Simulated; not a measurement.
# E(M) for VCl₂O (Immm)

```
V Cl O
1.0
    -1.75894    1.82108    6.54455
     1.75894   -1.82108    6.54455
     1.75894    1.82108   -6.54455
V Cl O
1 2 1
Cartesian
  0.0000 1.8211 0.0000
  0.0000 0.0000 8.2092
  0.0000 0.0000 4.8799
  0.0000 0.0000 0.0000
```

The source of the geometry is a structure from the Materials Project; atoms and cell stay fixed.

The runs share PBE, 8×8×8 k mesh, Fermi–Dirac smearing of 0.05 eV. PAW means the program on its default frozen-core files; LAPW is all-electron LAPW. Site moments are integrated in spheres about the atoms, whose radii differ between the methods. Start moments of the first PAW run (μB): V1 2.

Each run fixes M = N↑ − N↓ with two Fermi levels; the holding field B = (E_F↑ − E_F↓)/2μB is the slope of the free energy against M over μB. Energies count from each method's free run. The held moment starts on the atoms that carry the free run's moments.

Task: Does the cell keep a net moment when the moments are free, and how does its energy change with a held moment?

Result: The free run ends with M = 1.00 μB per cell. 
| M (μB/cell) | ΔF PAW (meV/cell) | ΔF LAPW (meV/cell) | B, PAW (T) | largest site moment, PAW (μB) | pressure, PAW (GPa) |
| --- | --- | --- | --- | --- | --- |
| 0.00 | +241.1 | – | – | 0.00 | -3.5 |
| 0.25 | +223.7 | – | -3151 | 0.18 | -3.1 |
| 0.50 | +158.9 | +162.1 | -5504 | 0.37 | -2.6 |
| 0.70 | +91.5 | – | -5945 | 0.54 | -2.4 |
| 0.85 | +41.8 | – | -5343 | 0.67 | -2.3 |
| 1.10 | +60.5 | – | +11290 | 0.83 | -1.9 |
| 1.20 | +130.0 | +128.4 | +12753 | 0.86 | -1.7 |
| 1.35 | +249.3 | +247.9 | +14592 | 0.90 | -1.3 |

Against an unpolarised PAW run, spin polarisation gains 60.3 meV per atom; the pressure goes from -3.5 to -2.2 GPa, the usual magnetovolume effect: the magnetic state wants the larger volume.

Separate runs put a uniform field on the spins (g = 2):

| field (T) | M PAW (μB/cell) |
| --- | --- |
| 300 | 1.000 |
| 600 | 1.000 |

The rows needn't lie on one branch: at M = 0 the run is unmagnetised, so slopes across such rows needn't follow B.

The runs typed with the search for lower states off end where their start leads. The magnetic state is the one that this cell and start allow. It needn't be the compound's measured order, which may need a larger cell or be absent.

Cost: 16 timed runs behind this (inputs of 4 atoms) took 2.6 s to 1.7 min of wall time each (median 8.5 s), on 2 threads of Intel Xeon 6975P-C (Granite Rapids). Launch command: `dft run input.yaml --threads 2 --pin off --max-ram 6144MiB --backend cpu --events-out ev --progress --plain --runs-dir out`. The hosts were shared, so the times are rough. The program was a development build.
